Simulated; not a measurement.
Input and command of a calculation (plane waves; scalar-relativistic PAW potentials unless the input names others):

```yaml
crystal:
  lattice:
    - [0.006171, 3.416193, 3.472557]
    - [3.418734, 0.017358, 3.46137]
    - [3.467145, 3.453417, -0.031053]
  atoms:
    - { symbol: Ca, position: [0.0094681818, 0.0081318182, -0.0119530303] }
    - { symbol: Se, position: [0.7405318182, 0.7418681818, 0.7619530303] }
basis:
  ecutwfc: "30 meV"
kpoints:
  mp_grid: { grid: [6, 6, 6] }
hamiltonian:
  xc: pbe
scf:
  occupations: { method: gaussian, width: 0.02 }
  max_iter: 50
output:
  forces: true
  eigenvalues: true
  stress: true
```

```bash
dft run input.yaml --threads 1 --pin off --max-ram 1331MiB --backend cpu --events-out ev --progress --plain --runs-dir out
```

Q: Will this input run?

A: The program refuses it, because of a cutoff in the wrong unit (basis.ecutwfc: 420 → "30 meV"). With the sound run's settings it is accepted.

Abridged log:
```
Error: inconsistent input (basis.ecutwfc, kpoints): the smallest per-k basis holds n_pw = 0 plane waves (k-point 1, counted from 0 among those solved) but the deck needs at least 14 band(s) per channel, and no run solves more bands than the smallest per-k basis has plane waves; raise basis.ecutwfc until the smallest per-k basis, which caps the automatic band count, holds at least 14 plane waves
```